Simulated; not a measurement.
**Sn₂Ir: all-electron results**

```
CELL_PARAMETERS angstrom
0.00000 3.16900 3.16900
3.16900 0.00000 3.16900
3.16900 3.16900 0.00000
ATOMIC_POSITIONS crystal
Sn 0.25000 0.25000 0.25000
Sn 0.75000 0.75000 0.75000
Ir 0.00000 0.00000 0.00000
```

Atoms are numbered in the order listed.

The conventional cell has a = 6.338 Å, b = 6.338 Å, c = 6.338 Å, α = 90.00°, β = 90.00°, γ = 90.00°. Around Sn (atom 1) lie 4 Ir at 2.74 Å. Around Ir (atom 3) lie 8 Sn at 2.74 Å.

The geometry is COD entry 9009019, unchecked; take it as a test cell.

Spin polarisation is left out, and whether a magnetic state lies lower isn't shown here.

Spin–orbit coupling is left out, though it moves levels of the heavy atoms by tenths of an eV or more.

Levels of theory: DFT, PBE, all-electron LAPW, scalar-relativistic; DFT, PBE, PAW with the program's default frozen-core files, scalar-relativistic.

For LAPW: a Γ-centred 10×10×10 k mesh, Fermi–Dirac smearing of 0.03 eV, basis error target 1 meV/atom, no spin polarisation. PAW takes a cutoff of 420 eV at this cell. The runs share mesh, smearing and spin set-up. Values come from LAPW unless marked.

```yaml
Band_gap: "none: with an odd electron count and no spin polarisation the bands can't all be full, a metal in this set-up (spin order or a larger cell could open a gap)"
Volume_per_atom: 21.22 Å³
```

(1) Bader charges (from the PAW run): what does the calculation give?

(2) Density of states at the Fermi level (0.2 eV bin): what does the calculation give?

(3) Give the computed value. Löwdin charges (with 0.21 e of the cell spilling out of the atomic basis, so their sizes and signs hang on that basis).

(4) Predict this quantity. Pressure at this cell.

## Answers

(1) Sn1 +0.67, Ir3 -1.34 e.

(2) 1.35 states/eV per cell.

(3) Sn1 0.07, Ir3 0.06 e.

(4) 5.67 GPa.

Cost: of two timed runs behind this (inputs of 3 atoms), the shorter needed 29 s of wall time and the longer 34 s, on one thread (processor not recorded). Launch command: `dft run input.yaml --threads 1 --pin off --max-ram 3072MiB --backend cpu --events-out ev --progress --plain --runs-dir out`. The program was a development build.
